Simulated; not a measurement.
Runs of the program on TiS. The structure is hexagonal, space group P-6m2 (No. 187). Conventional cell: a = 3.267 Å, b = 3.267 Å, c = 3.217 Å, α = 90.00°, β = 90.00°, γ = 120.00°. Around Ti (site symmetry -6m2) lie 6 S at 2.48 Å. S (site symmetry -6m2) is surrounded by 6 Ti at 2.48 Å. The cell comes from a database or a generator and needn't be the stable form of this composition.

```csv
task,level,cell,cutoff (eV),points for each segment of the path,gap on the mesh (eV),pressure (GPa),relaxed volume (Å³/atom)
relaxation of cell and atoms,HF,relaxed,420,-,8.18,0.0,20.91
single point,r2SCAN50,as given,500,-,none,-7.0,-
relaxation of cell and atoms,HSE03,relaxed,420,-,none,0.0,14.54
relaxation of cell and atoms,PBEsol0,relaxed,420,-,none,0.0,14.13
band structure,HSE06,as given,420,4,none,(a),-
single point,r2SCAN0,as given,500,-,none,-3.9,-
single point,r2SCANh,as given,500,-,none,-1.7,-
relaxation of cell and atoms,B3LYP,relaxed,420,-,none,0.0,15.22
relaxation of cell and atoms,HSE06,relaxed,420,-,none,0.0,14.50
band structure,HSE03,as given,420,4,none,(b),-
relaxation of cell and atoms,HSEsol,relaxed,420,-,none,0.0,14.15
band structure,HSEsol,as given,420,4,none,-7.7,-
```

Alike in all rows: potentials or basis built-in PAW; no spin polarisation; k mesh 5 × 5 × 4; smearing fermi-dirac 0.05 eV; the mesh is coarse, so values aren't converged.

Problem. Estimate the missing entries.

Solution. (a) -3.8; (b) -3.4.

Caveats: all runs use coarse meshes; the PAW data sets come from PBE, with cores solved anew for the run's functional, which leaves a small shift of forces and pressure; the plane-wave basis is chosen anew once the cell has moved, so the energies of steps on either side of that aren't comparable (some runs); the thresholds are loose for stress (some runs); the volume moved by over 15 % (some runs); odd divisions of the mesh miss points on the zone boundary, where band edges often lie, so the gap on the mesh can be too wide (some runs).

A k mesh can miss the band edges.

A gap of «none» marks a metal or a gap under the smearing width.

Run times: 12 timed runs behind this (inputs of 2 atoms) needed 11 s to 1.9 min of wall time each (median 30 s), on one NVIDIA H100 GPU, with 2 threads of AMD EPYC 7R13 (Zen 3). Among them: r2SCANh single point, 11 s; HSE03 band structure, 21 s; HSE06 band structure, 27 s; HSE03 cell relaxation, 38 s; PBEsol0 cell relaxation, 58 s; HF cell relaxation, 1.9 min. This isn't a like-for-like benchmark. The hosts were shared, so the times are rough. The program was a development build.
